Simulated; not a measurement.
WO3: do the settings matter for the field gradients?

This input was run with an electronic-structure code:

```yaml
crystal:
  lattice:
    - [5.2885, 0.0, 0.0]
    - [0.0, 5.2885, 0.0]
    - [0.0, 0.0, 7.8626]
  atoms:
    - { symbol: W, position: [0.5, 0.0, 0.2832] }
    - { symbol: W, position: [0.0, 0.5, 0.2168] }
    - { symbol: W, position: [0.0, 0.5, 0.7168] }
    - { symbol: W, position: [0.5, 0.0, 0.7832] }
    - { symbol: O, position: [0.2251, 0.7749, 0.25] }
    - { symbol: O, position: [0.7251, 0.7251, 0.25] }
    - { symbol: O, position: [0.7749, 0.2251, 0.25] }
    - { symbol: O, position: [0.2749, 0.2749, 0.25] }
    - { symbol: O, position: [0.2749, 0.7251, 0.75] }
    - { symbol: O, position: [0.7749, 0.7749, 0.75] }
    - { symbol: O, position: [0.7251, 0.2749, 0.75] }
    - { symbol: O, position: [0.2251, 0.2251, 0.75] }
    - { symbol: O, position: [0.5, 0.0, 0.003] }
    - { symbol: O, position: [0.0, 0.5, 0.497] }
    - { symbol: O, position: [0.0, 0.5, 0.997] }
    - { symbol: O, position: [0.5, 0.0, 0.503] }
kpoints:
  mp_grid: { grid: [5, 5, 3] }
scf:
  occupations: { method: fermi_dirac, width: 0.02 }
  algorithm: direct_min
hamiltonian:
  xc: pbe
  pseudopotentials: { kind: paw }
  hubbard: { sites: [{ species: W, l: d, u_eff: 2.0 }], double_counting: fll }
output:
  forces: true
  stress: true
  populations: true
  efg: { quadrupole_moments_barn: { O: -0.02558 }, contact_densities: true }
  write_density: true
  write_potential: true
  elf: true
  volumetric_format: npy
```

It converged. Of its output the block on the nuclei alone is shown, without the SCF iterations, energies, forces and stress (one atom of each set):

```
--- PAW observables at the nuclei: V_zz in 10²¹ V/m², potentials from the cell's mean, atoms counted from 1 ---
  atom   1  W  V_zz =   +18.336509   η = 0.0000   by run symmetry: allowed
            electrostatic potential = -14799.755935 V   contact ρ = 8822158.504422 e/Å³
  atom   5  O  V_zz =    +4.872240   η = 0.3287   by run symmetry: allowed   C_q = -3.0136 MHz
            electrostatic potential = -623.529057 V   contact ρ = 2156.949711 e/Å³
  atom  13  O  V_zz =    +1.518911   η = 0.0000   by run symmetry: allowed   C_q = -0.9395 MHz
            electrostatic potential = -623.221347 V   contact ρ = 2158.451349 e/Å³
```

Problem. Can these gradients be trusted, and how do they compare with a run on standard settings?

Solution. As results of these settings, within the limits told below. Against the standard input the change is `hamiltonian.hubbard`: not typed → {sites: [{species: W, l: d, u_eff: 2.0}], double_counting: fll}; `scf.algorithm`: not typed → direct_min. A site carries the number of its first atom; V_zz in 10²¹ V/m².

```
site  V_zz standard  η standard  V_zz here  η here
   W          18.82        0.00      18.34    0.00
  O5           4.65        0.41       4.87    0.33
 O13           1.24        0.00       1.52    0.00
```

The largest change of V_zz is on W, from 18.82 to 18.34. In per cent, |V_zz| changes by -3 on W, +5 to +22 on O (all sites that start above 0.5). SCF iterations: 8 and 8.

On the reference run: The calculated pressure of 7 GPa (PBE) comes largely from the unrelaxed atoms: it is 2.1 GPa once they are relaxed in the same cell. The largest force is 1.1 eV/Å, so the atoms aren't at the calculated equilibrium and relaxing them would move these values. Without spin–orbit coupling the gradients at and beside W can be off by some per cent, at some sites by more.

Run times: 3 timed runs behind this (inputs of 16 atoms) needed 8.3 to 32 s of wall time each, on 4 threads of Intel Xeon Platinum 8259CL (Skylake/Cascade Lake). Launch command: `dft run input.yaml --threads 4 --pin off --max-ram 8192MiB --backend cpu --events-out ev --progress --plain --runs-dir out`. The hosts were shared, so the times are rough. The program was a development build.
